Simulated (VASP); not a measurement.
The system is YbAl3.

```
Yb Al
1.0
     4.17445    0.00000    0.00000
     0.00000    4.17445    0.00000
     0.00000    0.00000    4.17445
Yb Al
1 3
Cartesian
  0.0000 0.0000 0.0000
  2.0872 0.0000 2.0872
  2.0872 2.0872 0.0000
  0.0000 2.0872 2.0872
```

The cell comes from a database or a generator and needn't be the stable form of this composition.

The cell isn't the ideal one: volume scaled by 0.92.

```yaml
Program: VASP 6.6.1
Task: relaxation of cell and atoms
Functional: PBE
Potentials_or_basis: VASP PAW PBE potentials, release 64 (Yb_2, Al), 4f in core
Cutoff: 600 eV
k_mesh: 6 × 6 × 6
Occupations: methfessel-paxton, width 0.2 eV
Spin: collinear spin, random start
Starting_moments: "[-0.68, 0.0, 0.0, 0.0] μB"
```

At the start: pressure 5.8 GPa; volume 18.19 Å³/atom.

**Question.** How do energy, volume and symmetry change on relaxing?

**Answer.** Over 3 steps the energy falls by 25.3 meV/atom and the volume is 19.72 Å³/atom (+8.4 %); space group Pm-3m (No. 221, to 0.05 Å); moment 0.00 μB per cell.

Step by step:
```
step  energy change (eV)  largest force (eV/Å)  pressure (GPa)  volume (Å³)
   1              0.0000                0.0000            5.76        72.74
   2             -0.0985                0.0000           -0.62        79.85
   3             -0.1011                0.0000           -0.03        78.89
```

Final structure:
```
CELL_PARAMETERS angstrom
4.28877 0.00000 0.00000
0.00000 4.28877 0.00000
0.00000 0.00000 4.28877
ATOMIC_POSITIONS crystal
Yb 0.00000 0.00000 0.00000
Al 0.50000 0.00000 0.50000
Al 0.50000 0.50000 0.00000
Al 0.00000 0.50000 0.50000
```

Cost: the PBE cell relaxation behind this (4 atoms in its input) took 60 s of wall time on one MPI rank of Intel Xeon 6975P-C (Granite Rapids). The host was shared with other jobs, which can slow a run.
